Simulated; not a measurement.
Input for the program (plane-wave DFT, PAW):

```yaml
crystal:
  lattice:
    - [8.6438581911, 0.0, 0.0]
    - [0.0, 6.1121307426, 0.0]
    - [0.0, 0.0, 26.4574981122]
  atoms:
    - { symbol: In, position: [0.25, 0.5, 0.3563779529] }
    - { symbol: In, position: [0.75, 0.5, 0.3563779529] }
    - { symbol: As, position: [0.5, 0.25, 0.3563779529] }
    - { symbol: As, position: [0.0, 0.25, 0.3563779529] }
    - { symbol: In, position: [0.5, -0.0087815581, 0.4386185354] }
    - { symbol: In, position: [0.0, -0.0087815581, 0.4386185354] }
    - { symbol: As, position: [0.75, 0.7377123396, 0.4393507921] }
    - { symbol: As, position: [0.25, 0.7377123396, 0.4393507921] }
    - { symbol: In, position: [0.75, 0.4090338764, 0.5022995705] }
    - { symbol: In, position: [0.25, 0.4090338764, 0.5022995705] }
    - { symbol: As, position: [0.0, 0.1926728786, 0.5284071947] }
    - { symbol: As, position: [0.5, 0.1926728786, 0.5284071947] }
    - { symbol: H, position: [0.25, 0.6702469081, 0.3032920563] }
    - { symbol: H, position: [0.75, 0.6702469081, 0.3032920563] }
    - { symbol: H, position: [0.5, 0.103907437, 0.3099512945] }
    - { symbol: H, position: [0.0, 0.103907437, 0.3099512945] }
    - { symbol: Si, position: [0.625, 0.8008533775, 0.6308356249] }
    - { symbol: Cl, position: [0.5552208816, 1.0980304832, 0.6564124953] }
    - { symbol: Cl, position: [0.4779039689, 0.5667969263, 0.6564124953] }
    - { symbol: Cl, position: [0.8418751496, 0.737732723, 0.6564124953] }
    - { symbol: Cl, position: [0.625, 0.8008533775, 0.5541087934] }
basis:
  ecutwfc: 420
kpoints:
  mp_grid: { grid: [2, 3, 1] }
hamiltonian:
  xc: pbe
  dispersion: d3bj
scf:
  occupations: { method: gaussian, width: 0.1 }
output:
  forces: true
  eigenvalues: true
  write_density: true
  write_potential: true
  elf: true
  volumetric_format: npy
relax:
  adjacent_minimum: "off"
  f_tol: 0.04
  max_steps: 100
  constraints: [{ sites: [0, 1, 2, 3] }]
efield:
  axis: 3
  dipole_correction: true
  ramp_width: 0.04
```

Command:
```bash
dft run input.yaml --threads 4 --pin off --max-ram 10240MiB --backend cpu --events-out ev --progress --plain --runs-dir out
```

Method: DFT PBE+D3(BJ), scalar-relativistic, plane waves, PAW.

Abridged output (final results; tables in files aren't shown):

```
WARN: The output density's exchange-correlation potential varies sharply where the density is thin. Do not read a vacuum level from v_tot or v_xc, or from such a field of the output density. On a cell that repeats whose density bears no net charge and no dipole along the vacuum's axis use v_es (v_loc + v_h of the components); under efield.dipole_correction with no amplitude use v_es + v_field, which holds any external_charges[].barrier, or the levels of the report's work_function block, which leave it out; under a non-zero efield.amplitude the vacuum is tilted and has no level; on a cell that repeats and bears such a dipole with no correction it is tilted too, and efield.dipole_correction wi ...
SCF converged after 7 iterations
Free energy (F): -67750.130574 eV
Harris-Foulkes:  -67750.130574 eV  (|F-HF|=1.93e-8)
Internal energy: -67750.130574 eV  (E = F + TS)
E sigma→0 (E₀):  -67750.130574 eV
Fermi energy:    -0.435485 eV
Dipole field:    D = 0.018806 V/Å  (p = 0.145270 e·Å, saw-weighted, corrected)
Work function:   Φ+ = 4.0189 eV   Φ− = 4.5164 eV
Levels:          The Fermi level and band energies are counted from a zero that moves with the ramp; work functions are not
--- Per-component energies (eV) ---
  E_band       = -3634.398168
  E_kinetic    = 2811.081526
  E_local      = -159380.520194  (includes V_loc(G=0)·N_el)
  E_nonlocal   = -1676.943309
  E_hartree    = 78338.774637
  E_xc         = -2280.907310
  E_vxc        = -1644.413762  (∫ρ·V_xc dr)
  E_paw        = -39093.625951  (= ΣΔE_a)
  E_vpaw       = -422.372183  (= ΣTr[D̂ρ^β])
  E_aug_tail   = -0.003946  (compensation charges beyond the density's cutoff)
  E_efield     = 0.001366  (sawtooth field / dipole correction)
  E_vefield    = 1.201863  (∫n·V_field dr)
  E_ewald      = 53535.369710
  E_disp       = -3.357103  (pairwise vdW)
  E_smearing   =  0.000000  (= −TS)
--- Forces (eV/Å), atoms counted from 1 ---
  atom   1  In     0.00114876     0.22252441    -0.53832288
  atom   2  In     0.00097937     0.23159901    -0.54107338
  atom   3  As     0.00514879    -0.22326058     0.52148483
  atom   4  As    -0.00552386    -0.22741191     0.56549613
  atom   5  In     0.00620045     0.00264901    -0.00025456
  atom   6  In    -0.00443647     0.00168064     0.00076318
  atom   7  As    -0.00027244    -0.00282793    -0.00350764
  atom   8  As    -0.00007450     0.00003124     0.00315037
  atom   9  In    -0.00368070    -0.00331803    -0.00420442
  atom  10  In    -0.00295906    -0.00175252     0.00439525
  atom  11  As     0.00529692     0.00130869    -0.00002556
  atom  12  As    -0.00438102    -0.00135568    -0.00806773
  atom  13  H      0.00041627     0.00068915     0.00079277
  atom  14  H      0.00069528    -0.00008603    -0.00011287
  atom  15  H      0.00172196    -0.00172676     0.00013814
  atom  16  H      0.00218694     0.00050025    -0.00124252
  atom  17  Si    -0.01100058    -0.02033409    -0.00722481
  atom  18  Cl    -0.00007574     0.01052169     0.00091292
  atom  19  Cl     0.00704981     0.00498649     0.00816557
  atom  20  Cl    -0.00752437    -0.00188223     0.01574597
  atom  21  Cl     0.00909953     0.00749676    -0.01703872
--- Band table (eV) ---
  k-point 0: bands = ["-36.0396", "-36.0346", "-36.0048", "-35.9993", "-35.9946", "-35.9902", "-35.9669", "-35.9652", "-35.9622", "-35.9605", "-35.8312", "-35.8237", "-35.8221", "-35.8189", "-35.8148", "-35.8131", "-35.7994", "-35.7938", "-35.7934", "-35.7874", "-35.6201", "-35.6121", "-35.5993", "-35.5860", "-35.5836", "-35.5810", "-35.5774", "-35.5660", "-35.5476", "-35.5461", "-18.9027", "-17.7886", "-17.7253", "-17.6068", "-15.4385", "-15.4315", "-15.3686", "-15.3579", "-15.3259", "-15.2932", "-15.2826", "-15.2776", "-15.2604", "-15.2372", "-15.2190", "-15.1900", "-15.1771", "-15.1569", "-15.1498", "-15.1246", "-15.0937", "-15.0857", "-15.0696", "-15.0593", "-15.0475", "-15.0320", "-15.0 ...
  k-point 1: bands = ["-36.0396", "-36.0346", "-36.0048", "-35.9993", "-35.9946", "-35.9902", "-35.9669", "-35.9652", "-35.9622", "-35.9605", "-35.8312", "-35.8237", "-35.8221", "-35.8189", "-35.8148", "-35.8131", "-35.7994", "-35.7938", "-35.7934", "-35.7874", "-35.6201", "-35.6121", "-35.5993", "-35.5860", "-35.5836", "-35.5810", "-35.5774", "-35.5660", "-35.5476", "-35.5461", "-18.8677", "-17.7827", "-17.7253", "-17.6683", "-15.4470", "-15.4204", "-15.3643", "-15.3486", "-15.3223", "-15.2823", "-15.2786", "-15.2760", "-15.2752", "-15.2369", "-15.2217", "-15.1868", "-15.1789", "-15.1670", "-15.1530", "-15.1304", "-15.0902", "-15.0877", "-15.0672", "-15.0603", "-15.0547", "-15.0437", "-15.0 ...
  k-point 2: bands = ["-36.0396", "-36.0346", "-36.0048", "-35.9993", "-35.9946", "-35.9902", "-35.9669", "-35.9652", "-35.9622", "-35.9605", "-35.8312", "-35.8237", "-35.8221", "-35.8189", "-35.8148", "-35.8131", "-35.7994", "-35.7938", "-35.7934", "-35.7874", "-35.6201", "-35.6121", "-35.5993", "-35.5860", "-35.5836", "-35.5810", "-35.5774", "-35.5660", "-35.5476", "-35.5461", "-18.9024", "-17.7892", "-17.7252", "-17.6068", "-15.4361", "-15.4286", "-15.3594", "-15.3585", "-15.3108", "-15.3092", "-15.2851", "-15.2830", "-15.2542", "-15.2518", "-15.2012", "-15.1913", "-15.1777", "-15.1688", "-15.1402", "-15.1318", "-15.0925", "-15.0831", "-15.0712", "-15.0631", "-15.0356", "-15.0314", "-14.9 ...
  k-point 3: bands = ["-36.0396", "-36.0346", "-36.0048", "-35.9993", "-35.9946", "-35.9902", "-35.9669", "-35.9652", "-35.9622", "-35.9605", "-35.8312", "-35.8237", "-35.8221", "-35.8189", "-35.8148", "-35.8131", "-35.7994", "-35.7938", "-35.7934", "-35.7874", "-35.6201", "-35.6121", "-35.5993", "-35.5860", "-35.5836", "-35.5810", "-35.5774", "-35.5660", "-35.5476", "-35.5461", "-18.8675", "-17.7834", "-17.7252", "-17.6682", "-15.4372", "-15.4295", "-15.3516", "-15.3507", "-15.3080", "-15.3061", "-15.2773", "-15.2735", "-15.2572", "-15.2550", "-15.2032", "-15.1978", "-15.1785", "-15.1772", "-15.1449", "-15.1387", "-15.0898", "-15.0843", "-15.0686", "-15.0647", "-15.0440", "-15.0408", "-14.9 ...
--- Relaxed structure (25 steps of the walk, 24 accepted, 0 SCFs on fresh bases) ---
  F+E_penalty+E_count = -67750.13057433 eV   max|allowed force component| = 2.033e-2 eV/Å
  atoms:
    - { symbol: In, position: [0.25, 0.49999999, 0.35637795] }
    - { symbol: In, position: [0.75, 0.49999999, 0.35637795] }
    - { symbol: As, position: [0.5, 0.24999999, 0.35637795] }
    - { symbol: As, position: [0.0, 0.24999999, 0.35637795] }
    - { symbol: In, position: [0.50091419, -0.01145413, 0.43793197] }
    - { symbol: In, position: [-0.00016174, -0.00733455, 0.43885417] }
    - { symbol: As, position: [0.75113910, 0.73682001, 0.43946871] }
    - { symbol: As, position: [0.24960109, 0.73897003, 0.43922944] }
    - { symbol: In, position: [0.74977781, 0.41019748, 0.50310574] }
    - { symbol: In, position: [0.25015942, 0.40992403, 0.50181528] }
    - { symbol: As, position: [0.00084751, 0.19472244, 0.52891321] }
    - { symbol: As, position: [0.49937562, 0.19211209, 0.52705104] }
    - { symbol: H, position: [0.24992469, 0.66976395, 0.30320377] }
    - { symbol: H, position: [0.74989709, 0.67015971, 0.30326558] }
    - { symbol: H, position: [0.49979915, 0.10928972, 0.30906001] }
    - { symbol: H, position: [-1.34371921e-5, 0.10342517, 0.31002785] }
    - { symbol: Si, position: [0.58379612, 0.82194030, 0.64992675] }
    - { symbol: Cl, position: [0.56826413, 1.14594474, 0.66556196] }
    - { symbol: Cl, position: [0.38027832, 0.70891188, 0.62119801] }
    - { symbol: Cl, position: [0.63265553, 0.66065858, 0.71538203] }
    - { symbol: Cl, position: [0.76036949, 0.76769784, 0.60003531] }
```

The relaxation met its thresholds.

The run took 13 min on 4 threads of Arm Neoverse V2, with other jobs on the host, peak memory 2.9 GiB.